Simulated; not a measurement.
# BaO: computed DOS

```xyz
4
Lattice="3.8186 0.0000 0.0000 -1.9093 3.3070 0.0000 0.0000 0.0000 6.6542" Properties=species:S:1:pos:R:3 pbc="T T T"
Ba    0.0000    2.2047    1.6635
Ba    1.9093    1.1023    4.9906
O     0.0000    0.0000    3.3271
O     0.0000    0.0000    0.0000
```

The cell is the one relaxed in the Materials Project (mp-1008500), not relaxed further here; entries there can be hypothetical.

Spin–orbit coupling is left out, though it moves levels of the heavy atoms by tenths of an eV or more.

These are results of DFT, r2SCAN, all-electron LAPW, scalar-relativistic, not measurements.

Numerical set-up: a Γ-centred 7×7×4 k mesh, Fermi–Dirac smearing of 0.02 eV, basis error target 0.5 meV/atom, no spin polarisation.

States per eV and cell, averaged over 0.4 eV, from -2.1 to 5.7 eV, with energies (bin centres) from the valence-band top; empty bins are left out. The partial columns, the largest 4 alone, are projections on Löwdin-orthogonalised atomic shells (those that the program's projection atoms carry: the occupied ones and, for some elements, an empty d or f shell; other empty shells have no column), summed over atoms of an element. Weights on diffuse s and p shells depend on that basis and aren't pure angular character.

| E (eV) | total | O 2p | Ba 6s | Ba 5p | O 2s |
| --- | --- | --- | --- | --- | --- |
| -2.0 | 0.04 | 0.03 | 0.01 | 0.00 | 0.00 |
| -1.6 | 3.92 | 3.21 | 0.44 | 0.04 | 0.01 |
| -1.2 | 6.46 | 5.60 | 0.30 | 0.08 | 0.02 |
| -0.8 | 11.16 | 9.98 | 0.11 | 0.30 | 0.01 |
| -0.4 | 7.35 | 6.72 | 0.05 | 0.24 | 0.00 |
| 0.0 | 1.07 | 1.00 | 0.00 | 0.04 | 0.00 |
| 3.2 | 0.41 | 0.01 | 0.03 | 0.00 | 0.00 |
| 3.6 | 2.02 | 0.05 | 0.28 | 0.01 | 0.01 |
| 4.0 | 1.85 | 0.06 | 0.20 | 0.01 | 0.01 |
| 4.4 | 1.94 | 0.10 | 0.29 | 0.02 | 0.03 |
| 4.8 | 2.16 | 0.13 | 0.41 | 0.03 | 0.04 |
| 5.2 | 2.13 | 0.17 | 0.42 | 0.03 | 0.02 |
| 5.6 | 2.25 | 0.15 | 0.41 | 0.02 | 0.03 |

(1) Which of the resolved shells contributes most in the top eV of the valence band?

Results:

(1) O 2p, with 90 % of all states there; Ba 5p follows with 3 %.

Cost: the run behind this (4 atoms in its input) needed 44 s (wall time) on one thread (processor not recorded). The program was a development build.
